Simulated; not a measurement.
Input and command of a calculation (plane waves; scalar-relativistic PAW potentials unless the input names others):

```yaml
crystal:
  lattice:
    - [0.0, 4.0021320079, 4.0021320079]
    - [4.0021320079, 0.0, 4.0021320079]
    - [4.0021320079, 4.0021320079, 0.0]
  atoms:
    - { symbol: Sr, position: [0.25, 0.25, 0.25] }
    - { symbol: Sr, position: [0.75, 0.75, 0.75] }
    - { symbol: Zn, position: [0.5, 0.5, 0.5] }
    - { symbol: Mo, position: [0.0, 0.0, 0.0] }
    - { symbol: O, position: [0.7600918433, 0.2399081567, 0.2399081567] }
    - { symbol: O, position: [0.2399081567, 0.7600918433, 0.2399081567] }
    - { symbol: O, position: [0.2399081567, 0.7600918433, 0.7600918433] }
    - { symbol: O, position: [0.7600918433, 0.2399081567, 0.7600918433] }
    - { symbol: O, position: [0.2399081567, 0.2399081567, 0.7600918433] }
    - { symbol: O, position: [0.7600918433, 0.7600918433, 0.2399081567] }
basis:
  ecutwfc: 420
kpoints:
  mp_grid: { grid: [6, 6, 6] }
hamiltonian:
  xc: pbe
scf:
  occupations: { method: gaussian, width: 1.0 }
  max_iter: 50
output:
  forces: true
  eigenvalues: true
  stress: true
relax:
  adjacent_minimum: "off"
  f_tol: 0.01
  max_steps: 80
  cell: { stress_tol: 0.05 }
```

```bash
dft run input.yaml --threads 1 --pin off --max-ram 2560MiB --backend cpu --events-out ev --progress --plain --runs-dir out
```

Abridged log:
```
The last accepted step is kept in <dir> (removed where the run ends without a failure and the disk answers)
band count auto-derived: 55 (N_el = 82.0; filled up to band 41; 51 by the electrons, moments and atoms)
Pseudopotentials: kind: paw
Pseudopotential: Sr, paw, valence charge 10, recommended cutoff 420 eV (normal)
Pseudopotential: Zn, paw, valence charge 12, recommended cutoff 420 eV (normal)
Pseudopotential: Mo, paw, valence charge 14, recommended cutoff 420 eV (normal)
Pseudopotential: O, paw, valence charge 6, recommended cutoff 420 eV (normal)
Functional definition: PBE
Crystal: 10 atoms, lattice volume = 128.205 Å³
Basis set: ecut = 420 eV, 2445 PW (Γ), exchange–correlation on 80×80×80 points (8 copies of the dense FFT grid, shifted against one another)
Bands: 55, of which v1, the nominal top of the filled ones, is band 41 counted from 1 (40 counted from 0)
Symmetry: 48 space group operations
Space group: Fm-3m (ITA 225), of the structure as read, at distance tolerance 5.0e-5 Å
k-points: 16 of 216
Initial density: superposition of atomic densities (neutral atoms: chi_scale 0, normalization atom), corrected by the library's trained network
Initial wavefunctions: pseudopotential atomic-orbital guess
Functional: x = pbe(κ = 0.804, μ = 0.21951497), c = pbe(β = 0.06672455)
SCF iter   1: F=—  HF=-18776.591741 eV  |F-HF|=—  |Δ(HF+E_count)|=         —  Δρ=1.93e-3  dr2=5.63e-3  ethr=1.77e-3  ⟨swp⟩=8.6  Hψ=4171  notcnv=0
SCF iter   2: F=—  HF=-18776.597714 eV  |F-HF|=—  |Δ(HF+E_count)|=   5.97e-3  Δρ=1.35e-3  dr2=2.44e-3  ethr=6.86e-6  ⟨swp⟩=2.9  Hψ=1775  notcnv=0
SCF iter   3: F=—  HF=-18776.597557 eV  |F-HF|=—  |Δ(HF+E_count)|=   1.57e-4  Δρ=4.76e-4  dr2=2.85e-4  ethr=2.98e-6  ⟨swp⟩=2.1  Hψ=1201  notcnv=0
SCF iter   4: F=—  HF=-18776.597578 eV  |F-HF|=—  |Δ(HF+E_count)|=   2.12e-5  Δρ=1.32e-4  dr2=1.09e-5  ethr=3.48e-7  ⟨swp⟩=2.2  Hψ=1246  notcnv=0
SCF iter   5: F=—  HF=-18776.597547 eV  |F-HF|=—  |Δ(HF+E_count)|=   3.14e-5  Δρ=8.76e-5  dr2=5.79e-6  ethr=1.33e-8  ⟨swp⟩=2.0  Hψ=1366  notcnv=0
SCF iter   6: F=—  HF=-18776.597543 eV  |F-HF|=—  |Δ(HF+E_count)|=   3.89e-6  Δρ=1.78e-5  dr2=3.16e-7  ethr=7.06e-9  ⟨swp⟩=2.0  Hψ=1171  notcnv=0
SCF iter   7: F=-18776.597543 eV  HF=-18776.597543 eV  |F-HF|=2.41e-9  |Δ(HF+E_count)|=   9.07e-8  Δρ=2.27e-6  dr2=6.23e-9  ethr=1.22e-10  ⟨swp⟩=10.2  Hψ=4214  notcnv=0
SCF 1 converged in 7 iterations: F = -18776.597543 eV  dr2 = 6.23e-9
   ...
relax step   3: F+E_penalty+E_count = -18776.59912316 eV  Δ(F+E_penalty+E_count) = -4.772e-4 eV  max|allowed force component| = 1.022e-3 eV/Å  Δτ_max = 0.0009 Å  P = +0.012 GPa  Ω = 128.397 Å³  energy of the carried Pulay correction = -7.070e-4 eV  (6 SCF iters, dr2 threshold 2.68e-8 eV, accepted)
Initial wavefunctions: pseudopotential atomic-orbital guess (no wavefunctions were taken with the density)
SCF iter   1: F=—  HF=-18776.599627 eV  |F-HF|=—  |Δ(HF+E_count)|=         —  Δρ=1.62e-4  dr2=7.73e-7  ethr=3.47e-6  ⟨swp⟩=3.2  Hψ=6344  notcnv=0
SCF iter   2: F=—  HF=-18776.599907 eV  |F-HF|=—  |Δ(HF+E_count)|=   2.80e-4  Δρ=8.22e-5  dr2=1.98e-7  ethr=9.43e-10  ⟨swp⟩=3.1  Hψ=2116  notcnv=0
SCF iter   3: F=—  HF=-18776.600011 eV  |F-HF|=—  |Δ(HF+E_count)|=   1.04e-4  Δρ=8.41e-6  dr2=7.96e-9  ethr=2.42e-10  ⟨swp⟩=2.0  Hψ=1335  notcnv=0
SCF iter   4: F=—  HF=-18776.600012 eV  |F-HF|=—  |Δ(HF+E_count)|=   9.33e-7  Δρ=1.04e-6  dr2=5.76e-10  ethr=9.71e-12  ⟨swp⟩=2.0  Hψ=1248  notcnv=0
SCF iter   5: F=-18776.600012 eV  HF=-18776.600012 eV  |F-HF|=1.24e-10  |Δ(HF+E_count)|=  6.18e-11  Δρ=4.48e-7  dr2=9.89e-11  ethr=1.00e-12  ⟨swp⟩=2.0  Hψ=1223  notcnv=0
SCF iter   6: F=-18776.600012 eV  HF=-18776.600012 eV  |F-HF|=2.18e-11  |Δ(HF+E_count)|=  1.24e-10  Δρ=9.13e-8  dr2=1.15e-11  ethr=1.00e-12  ⟨swp⟩=3.5  Hψ=3068  notcnv=0
SCF 4 converged in 6 iterations: F = -18776.600012 eV  dr2 = 1.15e-11
SCF converged after 6 iterations
Free energy (F): -18776.600012 eV
Harris-Foulkes:  -18776.600012 eV  (|F-HF|=2.18e-11)
Internal energy: -18776.206364 eV  (E = F + TS)
E sigma→0 (E₀):  -18776.403188 eV
Entropy (-TS):   -0.393648 eV (-39.365 meV/atom)
Fermi energy:    10.325946 eV
--- Forces (eV/Å), atoms counted from 1 ---
  atom   1  Sr     0.00000000     0.00000000     0.00000000
  atom   2  Sr     0.00000000     0.00000000     0.00000000
  atom   3  Zn     0.00000000     0.00000000     0.00000000
  atom   4  Mo     0.00000000     0.00000000     0.00000000
  atom   5  O     -0.00102178     0.00000000     0.00000000
  atom   6  O      0.00000000    -0.00102178     0.00000000
  atom   7  O      0.00102178     0.00000000     0.00000000
  atom   8  O      0.00000000     0.00102178     0.00000000
  atom   9  O      0.00000000     0.00000000    -0.00102178
  atom  10  O      0.00000000     0.00000000     0.00102178
--- Stress (GPa, compression-positive) ---
        0.021440       0.000000       0.000000
        0.000000       0.021440       0.000000
        0.000000       0.000000       0.021440
  P = ⅓ Tr σ = 0.0214 GPa (0.214 kbar)
--- Relaxed structure (3 steps of the walk, 3 accepted, 1 SCFs on fresh bases) ---
  F+E_penalty+E_count = -18776.60001211 eV   max|allowed force component| = 1.022e-3 eV/Å   (the final SCF, on the basis selected at the relaxed cell)
  cell:  # Å, volume = 128.3969 Å³
    - [0.0, 4.00413011, 4.00413011]
    - [4.00413011, 0.0, 4.00413011]
    - [4.00413011, 4.00413011, 0.0]
  atoms:
    - { symbol: Sr, position: [0.24999999, 0.24999999, 0.24999999] }
    - { symbol: Sr, position: [0.74999999, 0.74999999, 0.74999999] }
    - { symbol: Zn, position: [0.49999999, 0.49999999, 0.49999999] }
    - { symbol: Mo, position: [0.0, 0.0, 0.0] }
    - { symbol: O, position: [0.75958356, 0.24041643, 0.24041643] }
    - { symbol: O, position: [0.24041643, 0.75958356, 0.24041643] }
    - { symbol: O, position: [0.24041643, 0.75958356, 0.75958356] }
    - { symbol: O, position: [0.75958356, 0.24041643, 0.75958356] }
    - { symbol: O, position: [0.24041643, 0.24041643, 0.75958356] }
    - { symbol: O, position: [0.75958356, 0.75958356, 0.24041643] }
```

What should be changed?

The fault is a smearing of electronvolts (scf.occupations: {"method": "gaussian", "width": 0.02} → {"method": "gaussian", "width": 1.0}, the first being the value of the sound run). Setting it back cures it. The run converged all the same, with an energy at zero smearing 13.32 meV/atom above the reference's, a relaxed volume of 12.84 Å³/atom, pressure 0.02 GPa, largest force 0.001 eV/Å, gap on the mesh 2.19 eV, so convergence alone doesn't show that an input is right. A reference run from the same start on usual settings converged, and the end of its own relaxation has a relaxed volume of 12.83 Å³/atom, pressure 0.00 GPa, largest force 0.002 eV/Å, gap on the mesh 2.14 eV.

Time: 19 s on 1 thread of Intel(R) Xeon(R) Platinum 8488C (Sapphire Rapids), on a shared host, peak memory 0.52 GiB.